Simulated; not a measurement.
Low-index surfaces of TaRu, space group P4/mmm (No. 123). Relaxed bulk:

```cif
data_structure
_symmetry_space_group_name_H-M 'P 1'
_symmetry_Int_Tables_number 1
_cell_length_a 3.0563
_cell_length_b 3.0563
_cell_length_c 3.4226
_cell_angle_alpha 90.000
_cell_angle_beta 90.000
_cell_angle_gamma 90.000
_cell_volume 31.97
loop_
_atom_site_label
_atom_site_type_symbol
_atom_site_fract_x
_atom_site_fract_y
_atom_site_fract_z
_atom_site_occupancy
Ta1 Ta 0.50000 0.50000 0.50000 1
Ru1 Ru 0.00000 0.00000 0.00000 1
```

Miller indices refer to the conventional cell, a = 3.056 Å, b = 3.056 Å, c = 3.423 Å, α = 90.00°, β = 90.00°, γ = 90.00°.

Computed with DFT PBE, scalar-relativistic, plane waves, PAW. Cutoff 420 eV, Γ-centred meshes, Gaussian smearing of 0.10 eV, no spin polarisation.

All atoms of each slab relax at the bulk's in-plane cell, with a dipole correction; γ is the mean of a slab's two faces. Bonds are neighbours within 10 % of the shortest distances in the bulk.

Question: Order these faces by relaxed surface energy, lowest first.
A. (101), ending in TaRu (5 planes)
B. (100), ending in Ru and Ta (8 planes)
C. (110), ending in TaRu (5 planes)

Answer: A (2.01 J/m²), C (2.45 J/m²), B (2.65 J/m²).

Question: What are the details?

Answer: 
```tsv
face	planes	thickness (Å)	area (Å²)	cut bonds per Å²	γ as cut (J/m²)	γ relaxed (J/m²)	work function, top (eV)
(100), ending in Ru and Ta	8	10.7	10.46	0.382	3.10	2.65	4.07
(101), ending in TaRu	5	9.1	14.02	0.285	2.35	2.01	4.47
(110), ending in TaRu	5	8.6	14.79	0.270	2.56	2.45	4.55
```

Faces whose slabs rebuild by over 0.8 Å, distort in their middle or lose their symmetry through the k mesh, and polar cuts of insulators, are left out. Of the terminations computed for a plane the cheapest is shown.

The slabs are thin, so differences under about 0.05 J/m² or 0.1 eV aren't settled, and faces are 1×1 cells, without the reconstructions that some real ones have. Spin-orbit coupling is left out, which matters for the bands of heavy elements.

The count of cut bonds doesn't pick the cheapest face here.

Wall times, where recorded: PBE cell relaxation (3 runs, 2 atoms), 11 to 46 s each; PBE single point (6 runs, 2 to 10 atoms), 1.1 to 58 s each; PBE relaxation (3 runs, 8 to 10 atoms), 95 s to 6.5 min each. They ran on 2 to 4 threads of various AMD EPYC, Arm Neoverse and Intel Xeon processors. Launch command of the longest: `dft run input.yaml --threads 2 --pin off --max-ram 5120MiB --backend cpu --events-out ev --progress --plain --runs-dir out`. Each time covers all that its run computed. The hosts were shared, and the program was a development build.
